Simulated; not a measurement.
# Where the states of InBi lie

```
In Bi
1.0
     4.85884    0.00000    0.00000
     0.00000    4.85884    0.00000
     0.00000    0.00000    5.17545
In Bi
2 2
Direct
  0.00000 0.50000 0.50486
  0.50000 0.00000 0.49514
  0.50000 0.50000 0.00000
  0.00000 0.00000 0.00000
```

Conventional cell: a = 4.859 Å, b = 4.859 Å, c = 5.175 Å, α = 90.00°, β = 90.00°, γ = 90.00°. In (atom 1) is surrounded by 4 In at 3.44 Å and 8 Bi at 3.53 to 3.57 Å. Bi (atom 3) has 4 Bi at 3.44 Å and 8 In at 3.53 to 3.57 Å as nearest neighbours.

The cell is the one relaxed in the Materials Project (mp-569765), not relaxed further here; entries there can be hypothetical.

No spin–orbit coupling, which matters for the heavy atoms here.

All numbers below come from DFT, PBE, all-electron LAPW, scalar-relativistic.

The runs use a Γ-centred 9×9×8 k mesh, Fermi–Dirac smearing of 0.08 eV, basis error target 1 meV/atom, no spin polarisation.

States per eV and cell, averaged over 0.4 eV, from -9.8 to 6.0 eV, with energies (bin centres) from the Fermi level; empty bins are left out. 

```tsv
E (eV)	total
-9.7	0.90
-9.3	0.63
-7.3	0.20
-6.9	0.40
-6.5	0.55
-6.1	0.80
-5.7	1.61
-5.3	2.36
-4.9	1.72
-4.5	1.04
-4.1	0.83
-3.7	0.99
-3.3	1.23
-2.9	1.92
-2.5	3.10
-2.1	2.79
-1.7	2.08
-1.3	2.10
-0.9	2.48
-0.5	2.38
-0.1	1.85
0.3	2.08
0.7	2.12
1.1	1.96
1.5	2.58
1.9	3.03
2.3	3.22
2.7	2.95
3.1	3.14
3.5	2.94
3.9	2.57
4.3	1.93
4.7	2.08
5.1	1.98
5.5	1.50
5.9	2.00
```

Timing: the run behind this (4 atoms in its input) took 2 min on one thread (processor not recorded). The program was a development build.
